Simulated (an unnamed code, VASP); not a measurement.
# HgSe, level by level in two programs

```
Hg Se
1.0
     0.00000    2.97696    2.97696
     2.97696    0.00000    2.97696
     2.97696    2.97696    0.00000
Hg Se
1 1
Direct
  0.00000 0.00000 0.00000
  0.75000 0.75000 0.75000
```

Change from the starting cell: volume scaled by 0.94.

Single points on this cell with VASP 6.6.1 and the unnamed code. Each row is one pair of runs. Alike in all rows: spin: off; k mesh: 8 × 8 × 8; smearing: fermi-dirac, width 0.05 eV; VASP's potentials, cutoff: VASP PAW PBE potentials, release 64 (Hg, Se), 520 eV.

```tsv
level	unnamed code's potentials, cutoff	gap on the k mesh at the Fermi level (eV), VASP	gap on the k mesh at the Fermi level (eV), the unnamed code	pressure (GPa), VASP	pressure (GPa), the unnamed code
PBE	PseudoDojo standard (PBE files), 1170 eV	none	?	9.8	?
PBE	unnamed-code PAW, 420 eV	none	none	9.8	9.4
PBE	SPMS NC, 816 eV	none	none	9.8	9.3
PBEsol	unnamed-code PAW, 420 eV	none	none	6.2	5.7
```

Question: Fill in what the unnamed code gave in row 1.

Answer: gap on the k mesh at the Fermi level (eV): none; pressure (GPa): 9.3.

A gap of «none» marks a metal or a gap that the smearing closes.

Caveats: the PAW data sets were made with another functional, which shifts forces and pressure a little (VASP); the PAW data sets come from PBE, with cores solved anew for the run's functional, which leaves a small shift of forces and pressure (unnamed code).

Wall times: PBE single point in the unnamed code (3 runs), 2.4 to 13 s each on 1 to 2 threads; PBEsol single point in the unnamed code, 3.5 s on one thread. They ran on various Arm Neoverse and Intel Xeon processors. Each time covers all that its run computed. The hosts were shared with other jobs. The unnamed code was a development build.
